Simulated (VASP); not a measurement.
# Sc3InN (Pm-3m) in VASP: further runs, part 2 of 2

VASP 6.6.1.

### 3 Relaxation of cell and atoms, PBE+D3(BJ)

Contents of INCAR:

```
SYSTEM = Sc3InN
  PREC = Accurate
  ENCUT = 600
  EDIFF = 1E-7
  ISMEAR = 0
  SIGMA = 0.1
  LREAL = .FALSE.
  LASPH = .TRUE.
  NELM = 100
  ALGO = Fast
  ISIF = 3
  LWAVE = .FALSE.
  LCHARG = .FALSE.
  GGA = PE
  IVDW = 12
  IBRION = 2
  NSW = 70
  EDIFFG = -0.005
```

Contents of KPOINTS:

```
Automatic mesh
0
G
  8 8 8
  0 0 0
```

Contents of POSCAR:

```
Sc3InN
1.0
    4.4696156530      0.0000000000      0.0000000000
    0.0000000000      4.4696156530      0.0000000000
    0.0000000000      0.0000000000      4.4696156530
Sc In N
3 1 1
Direct
    0.5000000000      0.5000000000      0.0000000000
    0.0000000000      0.5000000000      0.5000000000
    0.5000000000      0.0000000000      0.5000000000
    0.0000000000      0.0000000000      0.0000000000
    0.5000000000      0.5000000000      0.5000000000
```

Potentials or basis: VASP PAW PBE potentials, release 64 (Sc_sv, In_d, N).

On the command line:

```
$ cat potpaw_PBE.64/Sc_sv/POTCAR potpaw_PBE.64/In_d/POTCAR potpaw_PBE.64/N/POTCAR > POTCAR
$ mpirun -np 1 vasp_std > vasp.out
```

OUTCAR:

```text
SYSTEM = Sc3InN
   PREC = Accurate
   ENCUT = 600
   EDIFF = 1E-7
   ISMEAR = 0
   LREAL = .FALSE.
   LASPH = .TRUE.
   NELM = 100
   ISIF = 3
   GGA = PE
   IVDW = 12
   IBRION = 2
   NSW = 70
   EDIFFG = -0.005
 IVDW          = 12

 ion  position               nearest neighbor table
   1  0.500  0.500  0.000-   5 2.23   5 2.23   4 3.16   2 3.16   2 3.16   3 3.16   3 3.16   3 3.16
                             4 3.16   3 3.16   2 3.16   4 3.16   2 3.16   4 3.16
   2  0.000  0.500  0.500-   5 2.23   5 2.23   4 3.16   1 3.16   1 3.16   4 3.16   3 3.16   4 3.16
                             4 3.16   1 3.16   3 3.16   3 3.16   1 3.16   3 3.16
   3  0.500  0.000  0.500-   5 2.23   5 2.23   4 3.16   1 3.16   1 3.16   4 3.16   1 3.16   2 3.16
                             2 3.16   1 3.16   2 3.16   4 3.16   4 3.16   2 3.16
   4  0.000  0.000  0.000-   1 3.16   2 3.16   3 3.16   2 3.16   3 3.16   1 3.16   2 3.16   2 3.16
                             1 3.16   3 3.16   3 3.16   1 3.16
   5  0.500  0.500  0.500-   1 2.23   2 2.23   3 2.23   1 2.23   3 2.23   2 2.23

  LATTYP: Found a simple cubic cell.
 ALAT       =     4.4696156530

  Lattice vectors:

 A1 = (   4.4696156530,   0.0000000000,   0.0000000000)
 A2 = (   0.0000000000,   4.4696156530,   0.0000000000)
 A3 = (   0.0000000000,   0.0000000000,   4.4696156530)

Analysis of symmetry for initial positions (statically):
=====================================================================
 Subroutine PRICEL returns:
 Original cell was already a primitive cell.

 Routine SETGRP: Setting up the symmetry group for a
[... 165 lines left out ...]
   NGX = 17   NGY = 17   NGZ = 17

--------------------------------------- Ionic step        1  -------------------------------------------

 number of electron      51.0000007 magnetization

 Free energy of the ion-electron system (eV)
  ---------------------------------------------------
  ext. energy  EPLUGINS =         0.00000000
  ---------------------------------------------------
  free energy    TOTEN  =       -35.26797598 eV

  energy without entropy =      -35.25478423  energy(sigma->0) =      -35.26138011

------------------------ aborting loop because EDIFF is reached ----------------------------------------

 Edisp (eV)   -1.96825

 E8    (eV) :    -0.9279
[... 77 lines left out ...]
--------------------------------------- Ionic step        3  -------------------------------------------

 number of electron      50.9999985 magnetization

 Free energy of the ion-electron system (eV)
  ---------------------------------------------------
  ext. energy  EPLUGINS =         0.00000000
  ---------------------------------------------------
  free energy    TOTEN  =       -35.23228205 eV

  energy without entropy =      -35.21973619  energy(sigma->0) =      -35.22600912

 E-fermi :   6.6506     XC(G=0): -11.0449

 val. band max:        6.6309850809   @ k =   0.3750   0.0000   0.0000
 cond. band min:       6.6663063970   @ k =   0.2500   0.2500   0.0000
 fundamental gap:      0.0353213162
 Fermi energy:         6.6505846730

 k-point     1 :       0.0000    0.0000    0.0000
  band No.  band energies     occupation
      1     -42.8771      2.00000
      2     -42.7677      2.00000
      3     -42.7677      2.00000
      4     -21.7231      2.00000
      5     -21.7231      2.00000
      6     -21.7231      2.00000
[... 781 lines left out ...]
     29       7.7048      0.00000
     30       8.2228      0.00000

 [... further k-points ...]

------------------------ aborting loop because EDIFF is reached ----------------------------------------

 Edisp (eV)   -2.03373

 E8    (eV) :    -0.9591
[... 28 lines left out ...]
  FREE ENERGIE OF THE ION-ELECTRON SYSTEM (eV)
  ---------------------------------------------------
  free  energy   TOTEN  =       -37.2660152544 eV

  energy  without entropy=      -37.2534693969  energy(sigma->0) =      -37.25974233

 reached required accuracy - stopping structural energy minimisation
```

CONTCAR:

```text
Sc3InN
   1.00000000000000
     4.4229217104037390    0.0000000000000000   -0.0000000000000000
     0.0000000000000000    4.4229217104037390   -0.0000000000000000
     0.0000000000000000    0.0000000000000000    4.4229217104037390
  Sc              In              N
     3     1     1
Direct
     0.5000000000000000    0.5000000000000000    0.0000000000000000
     0.0000000000000000    0.5000000000000000    0.5000000000000000
     0.5000000000000000    0.0000000000000000    0.5000000000000000
     0.0000000000000000    0.0000000000000000    0.0000000000000000
     0.5000000000000000    0.5000000000000000    0.5000000000000000

  0.00000000E+00  0.00000000E+00  0.00000000E+00
  0.00000000E+00  0.00000000E+00  0.00000000E+00
  0.00000000E+00  0.00000000E+00  0.00000000E+00
  0.00000000E+00  0.00000000E+00  0.00000000E+00
  0.00000000E+00  0.00000000E+00  0.00000000E+00
```

It took 3.2 min on 1 thread of Intel Xeon 6975P-C (Granite Rapids), shared host; peak memory 0.3 GiB.

What came out:

```
Free energy                            : -37.2660 eV
Relaxed volume                         : 17.30 Å³/atom
Relaxed cell                           : a = 4.423 Å, b = 4.423 Å, c = 4.423 Å, α = 90.00°, β = 90.00°, γ = 90.00°
Space group after relaxing (to 0.05 Å) : Pm-3m (No. 221)
Energy gained by relaxing              : 6.0 meV/atom
Ionic steps                            : 3
Pressure after relaxing                : 0.0 GPa
Band gap on the k mesh                 : none (metal or under the smearing width)
Dispersion energy per atom             : -0.407 eV
```

Step by step:
| step | energy change (eV) | largest force (eV/Å) | pressure (GPa) | volume (Å³) |
| --- | --- | --- | --- | --- |
| 1 | 0.0000 | 0.0000 | -3.35 | 89.29 |
| 2 | -0.0134 | 0.0000 | 2.73 | 84.55 |
| 3 | -0.0298 | 0.0000 | -0.01 | 86.52 |

Final structure:
```
Sc In N
1.0
     4.42292    0.00000    0.00000
     0.00000    4.42292    0.00000
     0.00000    0.00000    4.42292
Sc In N
3 1 1
Cartesian
  2.2115 2.2115 0.0000
  0.0000 2.2115 2.2115
  2.2115 0.0000 2.2115
  0.0000 0.0000 0.0000
  2.2115 2.2115 2.2115
```

Levels at points of the mesh, in eV from the Fermi level:
| k point | band 22 | band 23 | band 24 | band 25 | band 26 | band 27 | band 28 | band 29 |
| --- | --- | --- | --- | --- | --- | --- | --- | --- |
| (0.00, 0.00, 0.00) | -3.08 | -0.94 | -0.94 | -0.60 | -0.60 | -0.60 | 1.46 | 1.46 |
| (0.50, 0.00, 0.00) | -3.39 | -3.39 | -1.10 | -1.10 | -0.27 | 0.24 | 1.23 | 1.67 |
| (0.50, 0.50, 0.00) | -3.78 | -2.30 | -2.30 | -1.20 | 0.94 | 0.94 | 1.02 | 1.02 |
| (0.50, 0.50, 0.50) | -5.38 | -1.47 | -1.47 | -1.47 | 0.65 | 0.65 | 0.65 | 1.21 |

Caveat: pairwise dispersion overbinds metals, which lowers pressure and volume.
